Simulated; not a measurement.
# Ni on a Hf site in HfS$_{2}$

All numbers below come from DFT PBE+D3(BJ), scalar-relativistic, plane waves, PAW. Run with 420 eV cutoff, 2×2×2 k-mesh, shifted by half a step, Gaussian smearing of 0.01 eV, collinear spin.

Host crystal, relaxed:

```
Hf S
1.0
     3.60586    0.00000    0.00000
    -1.80293    3.12277    0.00000
     0.00000    0.00000    5.77039
Hf S
1 2
Direct
  0.00000 0.00000 0.00000
  0.66667 0.33333 0.74761
  0.33333 0.66667 0.25239
```

Supercell of 27 atoms, rows in host cell vectors: -2 -1 1; 1 -1 1; 1 2 1. Atoms relax at the host's cell from a start displaced at random by 0.05 Å near the defect, so other minima may exist. The cell is small, so energies carry finite-size errors of tenths of an eV. The host's Kohn–Sham gap is 0.85 eV.

Spin-orbit coupling is left out, which matters for the bands and energies of heavy elements. Starting moments were lost in some runs.

Defect: Ni on a Hf site, charge 0.

Command:

```bash
dft run input.yaml --threads 4 --pin off --max-ram 10240MiB --backend cpu --events-out ev --progress --plain --runs-dir out
```

The input:

```yaml
crystal:
  lattice:
    - [-5.4087942841, -3.1227688359, 5.7703877395]
    - [5.4087942841, -3.1227688359, 5.7703877395]
    - [0.0, 6.2455376718, 5.7703877395]
  atoms:
    - { symbol: Ni, position: [0.3178821729, 0.3449160505, 0.3292340617], spin: 2.0 }
    - { symbol: Hf, position: [0.3333333333, 0.0, 0.6666666667] }
    - { symbol: Hf, position: [1.0, 0.6666666667, 0.3333333333] }
    - { symbol: Hf, position: [0.6666666667, 0.0, 0.3333333333] }
    - { symbol: Hf, position: [1.0, 0.3333333333, 0.6666666667] }
    - { symbol: Hf, position: [0.3333333333, 0.6666666667, 0.0] }
    - { symbol: Hf, position: [1.0, 0.0, 0.0] }
    - { symbol: Hf, position: [0.6666666667, 0.6666666667, 0.6666666667] }
    - { symbol: Hf, position: [0.6666666667, 0.3333333333, 0.0] }
    - { symbol: S, position: [0.6936464401, 0.6936464401, 0.3603131068] }
    - { symbol: S, position: [0.6936464401, 0.3603131068, 0.6936464401] }
    - { symbol: S, position: [0.3572247694, 0.0232925278, 0.3714869014] }
    - { symbol: S, position: [0.0267981139, 0.3636227006, 0.3713133282] }
    - { symbol: S, position: [0.3603131068, 0.6936464401, 0.6936464401] }
    - { symbol: S, position: [0.6936464401, 0.0269797735, 0.0269797735] }
    - { symbol: S, position: [0.3585091961, 0.3595418325, 0.026200501] }
    - { symbol: S, position: [0.0269797735, 0.0269797735, 0.6936464401] }
    - { symbol: S, position: [0.0269797735, 0.6936464401, 0.0269797735] }
    - { symbol: S, position: [0.6303484296, 0.3075241746, 0.3064295295] }
    - { symbol: S, position: [0.6396868932, 0.9730202265, 0.6396868932] }
    - { symbol: S, position: [0.2973034284, 0.6418220891, 0.3123509389] }
    - { symbol: S, position: [0.9730202265, 0.9730202265, 0.3063535599] }
    - { symbol: S, position: [0.3097743487, 0.3003904336, 0.634727149] }
    - { symbol: S, position: [0.6396868932, 0.6396868932, 0.9730202265] }
    - { symbol: S, position: [0.3063535599, 0.9730202265, 0.9730202265] }
    - { symbol: S, position: [0.9730202265, 0.6396868932, 0.6396868932] }
    - { symbol: S, position: [0.9730202265, 0.3063535599, 0.9730202265] }
  host:
    lattice:
      - [3.6058628561, 0.0, 0.0]
      - [-1.802931428, 3.1227688359, 0.0]
      - [0.0, 0.0, 5.7703877395]
    atoms:
      - { symbol: Hf, position: [0.0, 0.0, 0.0] }
      - { symbol: S, position: [0.6666666667, 0.3333333333, 0.7476059871] }
      - { symbol: S, position: [0.3333333333, 0.6666666667, 0.2523940129] }
basis:
  ecutwfc: 420
  xc_grid: 2
kpoints:
  mp_grid: { grid: [2, 2, 2], shift: [0.5, 0.5, 0.5] }
hamiltonian:
  xc: pbe
  dispersion: d3bj
scf:
  occupations: { method: gaussian, width: 0.01 }
output:
  forces: true
  stress: false
  eigenvalues: true
  populations: true
  charged_corrections:
    defect_position: [0.33333333, 0.33333333, 0.33333333]
    epsilon: [[42.1484, 0.0, 0.0], [0.0, 42.1484, 0.0], [0.0, 0.0, 6.4742]]
magnetization:
  spin_polarized: true
relax:
  adjacent_minimum: "off"
  f_tol: 0.025
  max_steps: 45
```

From the output:

```
Warning: RAYON_NUM_THREADS=4 ignored (pool sized by the plan → 4); use --threads N
Crystal: 27 atoms, lattice volume = 584.785 Å³
Basis set: ecut = 420 eV, 11377 PW (Γ), exchange–correlation on 120×120×120 points (8 copies of the dense FFT grid, shifted against one another)
Bands: 202, of which v1, the nominal top of the filled ones, is band 167 counted from 1 (166 counted from 0)
Symmetry: 1 space group operations
Space group: P1 (ITA 1), of the structure as read, at distance tolerance 8.4e-5 Å
k-points: 4 of 8 (time reversal used)
relax step   1: F+E_penalty+E_count = -147892.75833395 eV  Δ(F+E_penalty+E_count) = +0.000e0 eV  max|allowed force component| = 1.086e0 eV/Å  Δτ_max = 0.0000 Å
relax step   2: F+E_penalty+E_count = -147893.35970285 eV  Δ(F+E_penalty+E_count) = -6.014e-1 eV  max|allowed force component| = 4.888e-1 eV/Å  Δτ_max = 0.1986 Å
relax step   3: F+E_penalty+E_count = -147893.48667090 eV  Δ(F+E_penalty+E_count) = -1.270e-1 eV  max|allowed force component| = 1.863e-1 eV/Å  Δτ_max = 0.1057 Å
relax step   4: F+E_penalty+E_count = -147893.49632661 eV  Δ(F+E_penalty+E_count) = -9.656e-3 eV  max|allowed force component| = 4.068e-2 eV/Å  Δτ_max = 0.0196 Å
relax step   5: F+E_penalty+E_count = -147893.49699465 eV  Δ(F+E_penalty+E_count) = -6.680e-4 eV  max|allowed force component| = 2.998e-3 eV/Å  Δτ_max = 0.0076 Å
SCF converged after 8 iterations
Free energy (F): -147893.496995 eV
E sigma→0 (E₀):  -147893.496995 eV
Fermi energy:    9.237537 eV
```

The relaxation gained 0.74 eV in 5 steps. Time: 4.9 min on 4 threads of Arm Neoverse V2, with other jobs on the host, peak memory 2.6 GiB.